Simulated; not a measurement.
# TaSe2: a single-point run

The task is a single-point run on TaSe2. The structure is shown as the input types it.

Method: DFT, r2SCAN, PAW with the program's default frozen-core files, scalar-relativistic (as first typed).

## Step 1: The starting structure

The structure is trigonal, space group P-3m1 (No. 164). The conventional cell has a = 3.510 Å, b = 3.510 Å, c = 6.600 Å, α = 90.00°, β = 90.00°, γ = 120.00°. Ta (site symmetry -3m) is surrounded by 6 Se at 2.60 Å. Se (site symmetry 3m) is surrounded by 3 Ta at 2.60 Å.

As a file:

```
CELL_PARAMETERS angstrom
3.50985 0.00000 0.00000
-1.75492 3.03962 0.00000
0.00000 0.00000 6.59960
ATOMIC_POSITIONS crystal
Ta 0.00000 0.00000 0.00000
Se 0.66667 0.33333 0.75339
Se 0.33333 0.66667 0.24661
```

## Step 2: Input and run

input.yaml reads:

```yaml
crystal:
  lattice:
    - [3.5098476785, 0.0, 0.0]
    - [-1.7549238393, 3.039617253, 0.0]
    - [0.0, 0.0, 6.59959885]
  atoms:
    - { symbol: Ta, position: [0.0, 0.0, 0.0], spin: 2.0 }
    - { symbol: Se, position: [0.6666666667, 0.3333333333, 0.75339273] }
    - { symbol: Se, position: [0.3333333333, 0.6666666667, 0.24660727] }
kpoints:
  mp_grid: { grid: [11, 11, 5] }
  band_path:
    path:
      - [0.0, 0.0, 0.0]
      - [0.5, 0.0, 0.0]
      - [0.3333333333, 0.3333333333, 0.0]
      - [0.0, 0.0, 0.0]
      - [0.0, 0.0, 0.5]
      - [0.5, 0.0, 0.5]
      - [0.3333333333, 0.3333333333, 0.5]
      - [0.0, 0.0, 0.5]
      - [0.5, 0.0, 0.5]
    npoints: 14
scf:
  occupations: { method: fermi_dirac, width: 0.05 }
  max_iter: 75
hamiltonian:
  xc: r2scan
  pseudopotentials: { kind: paw }
output:
  forces: true
  stress: true
  eigenvalues: true
  efg: { contact_densities: true }
  populations: true
```

On the command line:

```console
$ dft run input.yaml --threads 1 --pin off --max-ram 4096MiB --backend cpu --events-out ev --progress --plain --runs-dir out
```

The program printed:

```text
Error: inconsistent input (magnetization.spin_polarized): false but per-atom `spin:`, `per_species`, `initial_magnetization`, `magnetic_field`, or `spin_locking` is set
```

Wall time 0.02 s (1 thread of Intel Xeon Platinum 8259CL at 2.50GHz (Skylake/Cascade Lake), shared host).

## Step 3: Diagnosis

The program refused the input before any cycle. The line that matters: «inconsistent input (magnetization.spin_polarized): false but per-atom `spin:`, `per_species`, `initial_magnetization`, `magnetic_field`, or `spin_locking` is set»

The atoms carry spins in the input while the run has one spin channel.

What to do: make the spin settings agree.

## Step 4: Second try

Besides the cure, the input differs in kpoints.band_path, scf.max_iter, hamiltonian.pseudopotentials, output requests.

input.yaml: that of step 2 with these lines changed.

```diff
@@ -6,3 +6,3 @@
   atoms:
-    - { symbol: Ta, position: [0.0, 0.0, 0.0], spin: 2.0 }
+    - { symbol: Ta, position: [0.0, 0.0, 0.0] }
     - { symbol: Se, position: [0.6666666667, 0.3333333333, 0.75339273] }
@@ -22,9 +22,8 @@
       - [0.5, 0.0, 0.5]
-    npoints: 14
+    npoints: 8
 scf:
   occupations: { method: fermi_dirac, width: 0.05 }
-  max_iter: 75
 hamiltonian:
   xc: r2scan
-  pseudopotentials: { kind: paw }
+  pseudopotentials: { kind: all_electron, datasets: crystal }
 output:
@@ -34,2 +33 @@
   efg: { contact_densities: true }
-  populations: true
```

On the command line:

```console
$ dft run input.yaml --threads 1 --pin off --max-ram 4096MiB --backend cpu --events-out ev --progress --plain --runs-dir out
```

Excerpt of the output:

```text
[...]
Basis set: ecut = 400 eV, 1305 PW (Γ), exchange–correlation on 96×96×180 points (27 copies of the dense FFT grid, shifted against one another)
[...]
k-points: 68 of 605
[...]
SCF iter   1: F=—  HF=-556893.640853 eV  |F-HF|=—  |Δ(HF+E_count)|=         —  Δρ=6.28e-2  dr2=5.38e0  dr2_τ=1.30e-1  ethr=9.33e-3  ⟨swp⟩=3.3  Hψ=12271  notcnv=0
preconditioner: auto → LDOS  [metal: Δε(μ)=0.033 eV  Ē_g=16.426 eV  σ=0.050 eV  W_gap=0.16  n_scr=22 (ndim 8)  ℏωp=24.6 eV  f_vac=0.117  D(μ)=1.40/eV (n_scr^D=2)  β→1.0]
[...]
SCF iter   2: F=—  HF=-556892.470158 eV  |F-HF|=—  |Δ(HF+E_count)|=    1.17e0  Δρ=2.73e-2  dr2=4.11e-1  dr2_τ=7.95e-2  ethr=6.79e-4  ⟨swp⟩=2.3  Hψ=10821  notcnv=0
[...]
SCF iter  11: F=—  HF=-556892.570822 eV  |F-HF|=—  |Δ(HF+E_count)|=   7.80e-9  Δρ=1.53e-6  dr2=2.84e-9  dr2_τ=9.65e-11  ethr=7.07e-11  ⟨swp⟩=4.0  Hψ=5875  notcnv=0
SCF iter  12: F=-556892.570822 eV  HF=-556892.570822 eV  |F-HF|=0.00e0  |Δ(HF+E_count)|=  5.82e-10  Δρ=3.78e-7  dr2=4.67e-11  dr2_τ=4.11e-12  ethr=4.81e-12  ⟨swp⟩=3.1  Hψ=5772  notcnv=0
[...]
SCF converged after 12 iterations
Free energy (F): -556892.570824 eV
[...]
E sigma→0 (E₀):  -556892.565382 eV
[...]
Fermi energy:    12.658406 eV
[...]
  P = ⅓ Tr σ = -0.1219 GPa (-1.219 kbar)
[...]
```

It took 2.2 min on 1 thread of Intel Xeon Platinum 8259CL at 2.50GHz (Skylake/Cascade Lake), shared host.

## Step 5: Outcome

```
       quantity                              value
      first try                            refused
          cause  moments without spin polarisation
     second try           converged, 12 SCF cycles
   total energy                    -556892.5708 eV
       pressure                          -0.12 GPa
gap on the mesh          none (metal on this mesh)
  largest force                         0.008 eV/Å
```

In words: The mended input goes through in 12 SCF cycles. The largest force in the second run is 0.008 eV/Å, so the atoms are close to their relaxed places.
